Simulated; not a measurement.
# A run on FePt₃ that went wrong

The input below was meant for crystalline FePt₃, with PBE, plane waves and PAW. Its settings were carried over from an input for a code that works in rydberg.

```yaml
crystal:
  lattice:
    - [3.864, 0.0, 0.0]
    - [0.0, 3.864, 0.0]
    - [0.0, 0.0, 3.864]
  atoms:
    - { symbol: Fe, position: [0.0, 0.0, 0.0], spin: 3.6 }
    - { symbol: Pt, position: [0.0, 0.5, 0.5], spin: 0.42 }
    - { symbol: Pt, position: [0.5, 0.0, 0.5], spin: 0.42 }
    - { symbol: Pt, position: [0.5, 0.5, 0.0], spin: 0.42 }
basis:
  ecutwfc: 30
kpoints:
  mp_grid: { grid: [12, 12, 12] }
hamiltonian:
  xc: pbe
scf:
  occupations: { method: gaussian, width: 0.1 }
  max_iter: 62
output:
  forces: true
  stress: true
  eigenvalues: true
  populations: true
magnetization:
  spin_polarized: true
```

Command:

```bash
dft run input.yaml --threads 1 --pin off --max-ram 2560MiB --backend cpu --events-out ev --progress --plain --runs-dir out
```

The program printed:

```text
Error: inconsistent input (basis.ecutwfc, kpoints): the smallest per-k basis holds n_pw = 18 plane waves (k-point 24, counted from 0 among those solved) but the deck needs at least 38 band(s) per channel, and no run solves more bands than the smallest per-k basis has plane waves; raise basis.ecutwfc until the smallest per-k basis, which caps the automatic band count, holds at least 38 plane waves
```

Question: What is wrong, and how is it cured?

Answer: The fault is a cutoff meant in rydberg typed as eV. A bare number is read in eV; 1 Ry is 13.606 eV. The cure is a cutoff in eV, here the recommended one.

The change to the input (which also takes the iteration limit and starting moments of the reference run):

```diff
 crystal:
   atoms:
-    - { symbol: Fe, position: [0.0, 0.0, 0.0], spin: 3.6 }
-    - { symbol: Pt, position: [0.0, 0.5, 0.5], spin: 0.42 }
-    - { symbol: Pt, position: [0.5, 0.0, 0.5], spin: 0.42 }
-    - { symbol: Pt, position: [0.5, 0.5, 0.0], spin: 0.42 }
+    - { symbol: Fe, position: [0.0, 0.0, 0.0], spin: 3.64 }
+    - { symbol: Pt, position: [0.0, 0.5, 0.5], spin: 0.47 }
+    - { symbol: Pt, position: [0.5, 0.0, 0.5], spin: 0.47 }
+    - { symbol: Pt, position: [0.5, 0.5, 0.0], spin: 0.47 }
 basis:
-  ecutwfc: 30
+  ecutwfc: 420
 scf:
-  max_iter: 62
```

The mended run converges, with site moments (μB) Fe +3.27, Pt +0.38 (×3), a pressure of 9.20 GPa.

The mended run took 36 s on 1 thread of Intel(R) Xeon(R) Processor @ 2.70GHz, on a shared host, peak memory 0.61 GiB.